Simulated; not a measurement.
# In2Se3 (P-1): relaxation of cell and atoms with r2SCAN

Aim: the relaxation of cell and atoms of In2Se3 with r2SCAN.

Program: an electronic-structure code. These are calculated values, not measurements. Logs are shortened: lines on timing, memory, paths and dates and some standing lists are left out, and cuts for length are marked.

**1. The structure**

The typed cell holds 5 atoms: a = 3.975 Å, b = 3.976 Å, c = 9.864 Å, α = 89.81°, β = 89.90°, γ = 60.03°.

The cell comes from a database or a generator and needn't be the stable form of this composition.

**2. Relaxation of cell and atoms, r2SCAN**

Input file input.yaml:

```yaml
crystal:
  lattice:
    - [3.9754087609, 0.0, 0.0]
    - [1.986098734, 3.4440312671, 0.0]
    - [0.0164400351, 0.028333768, 9.864078364]
  atoms:
    - { symbol: In, position: [0.66684806, 0.66583123, 0.1896293] }
    - { symbol: In, position: [0.33315194, 0.33416877, 0.8103707] }
    - { symbol: Se, position: [0.6665612, 0.66881569, 0.67634528] }
    - { symbol: Se, position: [0.3334388, 0.33118431, 0.32365472] }
    - { symbol: Se, position: [0.0, 0.0, 0.0] }
hamiltonian:
  xc: r2scan
  pseudopotentials: { kind: paw }
kpoints:
  mp_grid: { grid: [8, 8, 3] }
scf:
  occupations: { method: fermi_dirac, width: 0.05 }
output:
  forces: true
  stress: true
  eigenvalues: true
relax:
  f_tol: 0.01
  max_steps: 40
  cell: { stress_tol: 0.05 }
```

Potentials or basis: built-in PAW.

The run is started by

```
> dft run input.yaml --threads 2 --pin off --max-ram 5632MiB --backend cpu --events-out ev --progress --plain --runs-dir out
```

The log of the run:

```text
Warning: RAYON_NUM_THREADS=2 ignored (pool sized by the plan → 2); use --threads N
Engine: dft, x86_64-unknown-linux-gnu
Pseudopotentials: kind: paw
Pseudopotential: In, paw, valence charge 13, recommended cutoff 500 eV (meta_gga), In.paw
Pseudopotential: Se, paw, valence charge 16, recommended cutoff 500 eV (meta_gga), Se.paw
Functional definition: r2SCAN
  parameter k0 = 0.174
  parameter k1 = 0.065
  parameter a1 = 4.9479
  exchange = r2scan_x(k0 = k0, k1 = k1, a1 = a1)
  correlation = r2scan_c
Crystal: 5 atoms, lattice volume = 135.053 Å³
Basis set: ecut = 500 eV, 3431 PW (Γ), exchange–correlation on 120×120×288 points (64 copies of the dense FFT grid, shifted against one another)
Bands: 45, of which v1, the nominal top of the filled ones, is band 37 counted from 1 (36 counted from 0)
Symmetry: 2 space group operations
Space group: P-1 (ITA 2), of the structure as read, at distance tolerance 5.1e-5 Å
k-points: 98 of 192
Non-local potential: In, projectors of the file, l = 0: 2, l = 1: 2, l = 2: 2, l = 3: 2
Non-local potential: Se, projectors of the file, l = 0: 2, l = 1: 2, l = 2: 3, l = 3: 1
PAW form: soft (Blöchl's): semilocal exchange-correlation on the pseudo side does not see the compensation charge
PAW frozen core: In, regenerated for the run's functional (the file was generated under x = pbe(κ = 0.804, μ = 0.2195149727645171), c = pbe(β = 0.06672455060314922))
PAW frozen core: Se, regenerated for the run's functional (the file was generated under x = pbe(κ = 0.804, μ = 0.2195149727645171), c = pbe(β = 0.06672455060314922))
PAW one-centre angular grid: In, 590 points (default); XC on 289 of its mesh's 2783 points in the sphere
PAW one-centre angular grid: Se, 590 points (default); XC on 160 Gauss nodes
Initial density: superposition of atomic densities (neutral atoms: chi_scale 0, normalization atom), corrected by the library's trained network
Initial wavefunctions: pseudopotential atomic-orbital guess
Functional: x = r2scan, c = r2scan; τ floored in thin density (d = 2e-4 eV/Å³)
SCF iter   1: F=—  HF=-27661.279145 eV  |F-HF|=—  |Δ(HF+E_count)|=         —  Δρ=7.15e-3  dr2=9.90e-2  dr2_τ=1.63e-2  ethr=1.77e-3  ⟨swp⟩=6.1  Hψ=17362  notcnv=0  defer=29
preconditioner: auto → Resta (q_TF=auto, 2.468 Å⁻¹)  ε∞=3.1  [insulator: Δε(μ)=0.580 eV  Ē_g=14.753 eV  σ=0.050 eV  W_gap=0.99  n_scr=36 (ndim 8)  ℏωp=21.2 eV  f_vac=0.115  D(μ)=0.01/eV (n_scr^D=0)  ε∞_Penn≈3.1]
SCF iter   2: F=—  HF=-27661.291395 eV  |F-HF|=—  |Δ(HF+E_count)|=   1.23e-2  Δρ=3.28e-3  dr2=1.20e-2  dr2_τ=6.22e-4  ethr=1.34e-4  ⟨swp⟩=3.3  Hψ=9410  notcnv=0  defer=225
SCF iter   3: F=—  HF=-27661.292222 eV  |F-HF|=—  |Δ(HF+E_count)|=   8.26e-4  Δρ=1.21e-3  dr2=2.40e-3  dr2_τ=6.29e-5  ethr=1.62e-5  ⟨swp⟩=2.9  Hψ=7327  notcnv=0  defer=225
SCF iter   4: F=—  HF=-27661.292352 eV  |F-HF|=—  |Δ(HF+E_count)|=   1.31e-4  Δρ=2.94e-4  dr2=1.24e-4  dr2_τ=4.65e-6  ethr=3.24e-6  ⟨swp⟩=2.0  Hψ=5286  notcnv=0  defer=225
SCF iter   5: F=—  HF=-27661.292390 eV  |F-HF|=—  |Δ(HF+E_count)|=   3.76e-5  Δρ=1.08e-4  dr2=1.32e-5  dr2_τ=6.06e-7  ethr=1.68e-7  ⟨swp⟩=2.0  Hψ=7811  notcnv=0  defer=225
SCF iter   6: F=—  HF=-27661.292391 eV  |F-HF|=—  |Δ(HF+E_count)|=   1.03e-6  Δρ=3.00e-5  dr2=1.26e-6  dr2_τ=7.47e-8  ethr=1.79e-8  ⟨swp⟩=2.0  Hψ=7811  notcnv=0  defer=225
SCF iter   7: F=-27661.292392 eV  HF=-27661.292392 eV  |F-HF|=7.03e-8  |Δ(HF+E_count)|=   8.78e-7  Δρ=7.51e-6  dr2=7.41e-8  dr2_τ=1.58e-9  ethr=1.35e-10  ⟨swp⟩=8.6  Hψ=22202  notcnv=0
SCF 1 converged in 7 iterations: F = -27661.292392 eV  dr2 = 7.41e-8
relax step   1: F+E_penalty+E_count = -27661.29239187 eV  Δ(F+E_penalty+E_count) = +0.000e0 eV  max|allowed force component| = 2.017e-2 eV/Å  Δτ_max = 0.0000 Å  P = -0.052 GPa  Ω = 135.053 Å³  (7 SCF iters, dr2 threshold 1.00e-7 eV, accepted)
Crystal: 5 atoms, lattice volume = 134.871 Å³
Initial density: handed on by an earlier stage of this run
Initial wavefunctions: those handed on with the density
iter 1 solved again at ethr=9.46e-7 eV; its pass at ethr=3.10e-3 eV (dr2=7.00e-4 eV) is discarded
SCF iter   1: F=—  HF=-27661.290443 eV  |F-HF|=—  |Δ(HF+E_count)|=         —  Δρ=7.66e-4  dr2=6.92e-4  dr2_τ=2.47e-3  ethr=9.46e-7  ⟨swp⟩=2.7  Hψ=18965  notcnv=0
[... 24 lines left out ...]
iter 1 solved again at ethr=8.05e-8 eV; its pass at ethr=3.10e-3 eV (dr2=5.96e-5 eV) is discarded
SCF iter   1: F=—  HF=-27661.292466 eV  |F-HF|=—  |Δ(HF+E_count)|=         —  Δρ=4.90e-6  dr2=8.77e-10  dr2_τ=8.86e-10  ethr=8.05e-8  ⟨swp⟩=3.1  Hψ=28472  notcnv=0
eigensolver tolerance schedule: the retry pair's looser diagonalisation over-reported the residual by 67944.55 of it (diagonalisation noise at an unbounded share of the residual, at the tolerance the schedule requests for it); recorded, not acted on — ethr = c·dr2/N_el stays at c = 1.0e-1
preconditioner: auto → Resta (q_TF=auto, 2.468 Å⁻¹)  ε∞=3.1  [insulator: Δε(μ)=0.518 eV  Ē_g=14.739 eV  σ=0.050 eV  W_gap=0.99  n_scr=36 (ndim 8)  ℏωp=21.2 eV  f_vac=0.116  D(μ)=0.02/eV (n_scr^D=0)  ε∞_Penn≈3.1]
SCF iter   2: F=—  HF=-27661.292467 eV  |F-HF|=—  |Δ(HF+E_count)|=   1.17e-6  Δρ=2.45e-6  dr2=2.12e-10  dr2_τ=2.22e-9  ethr=1.18e-12  ⟨swp⟩=3.5  Hψ=11850  notcnv=0
SCF iter   3: F=—  HF=-27661.292467 eV  |F-HF|=—  |Δ(HF+E_count)|=   3.47e-8  Δρ=8.83e-7  dr2=2.52e-11  dr2_τ=2.87e-10  ethr=1.00e-12  ⟨swp⟩=3.9  Hψ=18554  notcnv=0
SCF iter   4: F=-27661.292467 eV  HF=-27661.292467 eV  |F-HF|=0.00e0  |Δ(HF+E_count)|=   5.18e-9  Δρ=4.44e-8  dr2=1.68e-12  dr2_τ=4.47e-13  ethr=1.00e-12  ⟨swp⟩=4.0  Hψ=12764  notcnv=0
SCF 4 converged in 4 iterations: F = -27661.292467 eV  dr2 = 1.68e-12
relax step   4: F+E_penalty+E_count = -27661.29246741 eV  Δ(F+E_penalty+E_count) = +1.134e-5 eV  max|allowed force component| = 5.252e-3 eV/Å  Δτ_max = 0.0000 Å  P = +0.001 GPa  Ω = 134.899 Å³  stress off target by 2.54e-2 GPa  SCF on the basis re-selected at this cell (its energy is not comparable with the rows above)  (4 SCF iters)
basis re-selected at this cell: Δ(F+E_penalty+E_count) = +1.134e-5 eV, ΔP = -0.000 GPa vs the last step (what re-selecting the basis moved, of the pressure what is left beyond the Pulay correction that the steps carried, after the strain that the cell walked since its last selection, with what the two solves' SCF thresholds leave and, on support functions, any second-order correction that the steps lacked; it is no measure of the basis error at this ecutwfc). This SCF's stress stands 2.54e-2 GPa from its target on what of the cell is left free (relax.cell.stress_tol is 5.00e-2 GPa) and its largest allowed force component is 5.25e-3 eV/Å (relax.f_tol is 1.00e-2 eV/Å): within both
SCF converged after 4 iterations
Free energy (F): -27661.292467 eV
Harris-Foulkes:  -27661.292467 eV  (|F-HF|=0.00e0)
Internal energy: -27661.292200 eV  (E = F + TS)
E sigma→0 (E₀):  -27661.292334 eV
Entropy (-TS):   -0.000268 eV (-0.054 meV/atom)
Fermi energy:    7.111834 eV
--- Per-component energies (eV) ---
  E_band       = -1318.125952
  E_kinetic    = 842.673688
  E_local      = -10622.439182  (includes V_loc(G=0)·N_el)
  E_nonlocal   = -1047.892415
  E_hartree    = 5009.677481
  E_xc         = -694.925194
  E_vxc        = -527.421977  (∫ρ·V_xc dr)
  E_paw        = -14148.746115  (= ΣΔE_a)
  E_vpaw       = -12.095086  (= ΣTr[D̂ρ^β])
  E_aug_tail   = -0.000606  (compensation charges beyond the density's cutoff)
  E_vtau       = 29.694673  (kinetic-family band-sum trace: ∫τ·v_τ [+ j·A + Jᵃ·Aᵃ] dr)
  E_ewald      = -6996.276638
  E_core_change = -3.363219  (= ΣΔE_core)
  E_smearing   = -0.000268  (= −TS)
  E_closure    = -0.000000  (closes the sum)
  Σ components = -27661.292467   (vs F -27661.292467, Δ=0.00e0)
--- Forces (eV/Å), atoms counted from 1 ---
  atom   1  In    -0.00119580    -0.00134359     0.00095119
  atom   2  In     0.00119580     0.00134359    -0.00095119
  atom   3  Se    -0.00031455    -0.00070100     0.00525218
  atom   4  Se     0.00031455     0.00070100    -0.00525218
  atom   5  Se     0.00000000     0.00000000     0.00000000
  max |Σ_I F_I| component: 0.00e0 eV/Å
--- Stress (GPa, compression-positive) ---
        0.015111       0.002742      -0.007182
        0.002742       0.009739      -0.008849
       -0.007182      -0.008848      -0.022150
  P = ⅓ Tr σ = 0.0009 GPa (0.009 kbar)
--- Band table (eV; the first three rows and the last of 98) ---
  k-point 0: bands = ["-40.5823", "-40.5821", "-40.5731", "-40.5729", "-40.5674", "-40.4016", "-40.4016", "-40.4016", "-40.4016", "-40.3741", "-40.3740", "-40.3740", "-40.3740", "-40.3626", "-40.3625", "-7.6901", "-7.6900", "-7.6773", "-7.6771", "-7.6695", "-7.6692", "-7.5811", "-7.5811", "-7.5712", "-7.5710", "-6.6802", "-6.0050", "-5.5689", "1.7063", "3.4431", "6.2585", "6.2627", "6.4977", "6.5031", "6.6694", "6.6743", "6.6759", "8.3116", "10.2799", "10.6268", "12.4119", "12.4167", "13.1465", "13.6382", "13.6445"]
  k-point 1: bands = ["-40.5823", "-40.5821", "-40.5731", "-40.5729", "-40.5674", "-40.4016", "-40.4016", "-40.4016", "-40.4016", "-40.3741", "-40.3740", "-40.3740", "-40.3740", "-40.3626", "-40.3625", "-7.6901", "-7.6901", "-7.6772", "-7.6771", "-7.6694", "-7.6693", "-7.5811", "-7.5811", "-7.5712", "-7.5711", "-6.6496", "-6.1030", "-5.4939", "1.5463", "3.8782", "5.9856", "6.2458", "6.2491", "6.5487", "6.5521", "6.6365", "6.6393", "9.0070", "10.0679", "10.5693", "12.3723", "12.3754", "13.2279", "13.7291", "13.7371"]
  k-point 2: bands = ["-40.5823", "-40.5821", "-40.5731", "-40.5730", "-40.5674", "-40.4016", "-40.4016", "-40.4015", "-40.4015", "-40.3741", "-40.3740", "-40.3740", "-40.3740", "-40.3625", "-40.3625", "-7.7751", "-7.7496", "-7.6832", "-7.6709", "-7.6401", "-7.6383", "-7.5854", "-7.5779", "-7.5769", "-7.5670", "-6.5578", "-5.8512", "-5.4133", "1.7906", "3.3067", "5.3983", "5.6171", "5.8674", "6.0516", "6.3984", "6.6900", "6.7122", "9.2053", "10.2469", "11.3823", "12.1239", "12.7311", "12.9348", "13.9645", "14.1377"]
  k-point 97: bands = ["-40.5823", "-40.5818", "-40.5732", "-40.5730", "-40.5672", "-40.4015", "-40.4015", "-40.4012", "-40.4012", "-40.3741", "-40.3741", "-40.3741", "-40.3740", "-40.3624", "-40.3624", "-8.0885", "-7.9829", "-7.6727", "-7.6509", "-7.6364", "-7.6139", "-7.5731", "-7.5535", "-7.5248", "-7.5212", "-5.5326", "-4.8817", "-4.6107", "0.9733", "1.8996", "2.7235", "4.6427", "4.7058", "4.8445", "5.4454", "6.5200", "6.5650", "7.6095", "9.8373", "11.1149", "12.7963", "13.1308", "13.2395", "13.4464", "15.4653"]
--- Relaxed structure (3 steps of the walk, 2 accepted, 1 SCFs on fresh bases) ---
  F+E_penalty+E_count = -27661.29246741 eV   max|allowed force component| = 5.252e-3 eV/Å   (the final SCF, on the basis selected at the relaxed cell)
  cell:  # Å, volume = 134.8988 Å³
    - [3.972629525390563, 0.0003819160427183305, -0.0005674864631356351]
    - [1.9850411055680248, 3.4417100271698033, -0.0012944687497143629]
    - [0.01502317437185179, 0.025419197244911203, 9.866872223103181]
  atoms:
    - { symbol: In, position: [0.666791164246852, 0.6659151508994, 0.1893962363509633] }
    - { symbol: In, position: [0.333208835753148, 0.3340848491005998, 0.8106037636490366] }
    - { symbol: Se, position: [0.6665847363826449, 0.6684047083955131, 0.676294865141773] }
    - { symbol: Se, position: [0.3334152636173549, 0.3315952916044866, 0.32370513485822694] }
    - { symbol: Se, position: [0.0, 0.0, 0.0] }
```

It took 4 min on 2 threads of Intel Xeon at 2.50GHz (Skylake/Cascade Lake), shared host; peak memory 1.1 GiB.

Results:

* Free energy: -27661.2925 eV
* Relaxed volume: 26.98 Å³/atom
* Relaxed cell: a = 3.973 Å, b = 3.973 Å, c = 9.867 Å, α = 89.85°, β = 89.92°, γ = 60.02°
* Space group after relaxing (to 0.05 Å): P-3m1 (No. 164)
* Energy gained by relaxing: 0.0 meV/atom
* Ionic steps: 3
* Pressure after relaxing: 0.0 GPa
* Largest force after relaxing: 0.005 eV/Å
* Band gap on the k mesh: 0.52 eV, indirect (least direct gap 0.89 eV)

Forces on the atoms (eV/Å):
```
In  -0.001 -0.001  0.001
In   0.001  0.001 -0.001
Se   0.000 -0.001  0.005
Se   0.000  0.001 -0.005
Se   0.000  0.000  0.000
```

Final structure:
```xyz
5
Lattice="3.9726 0.0004 -0.0006 1.9850 3.4417 -0.0013 0.0150 0.0254 9.8669" Properties=species:S:1:pos:R:3 pbc="T T T"
In    3.9736    2.2970    1.8675
In    1.9991    1.1706    7.9975
Se    3.9851    2.3179    6.6717
Se    1.9876    1.1496    3.1933
Se    0.0000    0.0000    0.0000
```

Caveat: odd divisions of the mesh miss points on the zone boundary, where band edges often lie, so the gap on the mesh can be too wide; the plane-wave basis is chosen anew once the cell has moved, so the energies of steps on either side of that aren't comparable; spin-orbit coupling is left out, which moves the levels of the heavy elements; the PAW data sets come from PBE, with cores solved anew for the run's functional, which leaves a small shift of forces and pressure. r2SCAN opens gaps a little over a GGA but as a rule still falls short of measured ones.
